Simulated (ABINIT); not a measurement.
CaF2 (Fluorite):

```xyz
3
Lattice="0.0000 2.7310 2.7310 2.7310 0.0000 2.7310 2.7310 2.7310 0.0000" Properties=species:S:1:pos:R:3 pbc="T T T"
Ca    0.0000    0.0000    0.0000
F     4.0965    4.0965    4.0965
F     1.3655    1.3655    1.3655
```

Program: ABINIT 10.8.3 (patched build). Alike in all runs: no spin polarisation; cell as given; cutoff (eV) 952. Hardware: 4 MPI ranks on Arm Neoverse V1, on a shared host.

Question: Order these runs on this cell by their wall time, lowest first.
A. task dielectric tensor; level PBE; potentials or basis PseudoDojo NC SR PBE v0.4.1 standard; k mesh 4 × 4 × 4, with 4 shifts; smearing fixed; stop of the response cycle (tolvrs) 1e-10; acoustic sum rule (asr) 1
B. task single point; level PBE-EpsX; potentials or basis SPMS NC PBE v1.0; k mesh 6 × 6 × 6; smearing fermi-dirac 0.05 eV; most SCF steps 60; thinning of the exchange mesh (fockdownsampling) 2 × 2 × 2; dielectric constant that sets the share 2.27189
C. task single point; level PBE; potentials or basis PseudoDojo NC SR PBE v0.4.1 standard; k mesh 6 × 6 × 6; smearing fermi-dirac 0.05 eV

Answer: C (8.3 s), A (160 s), B (1900 s).
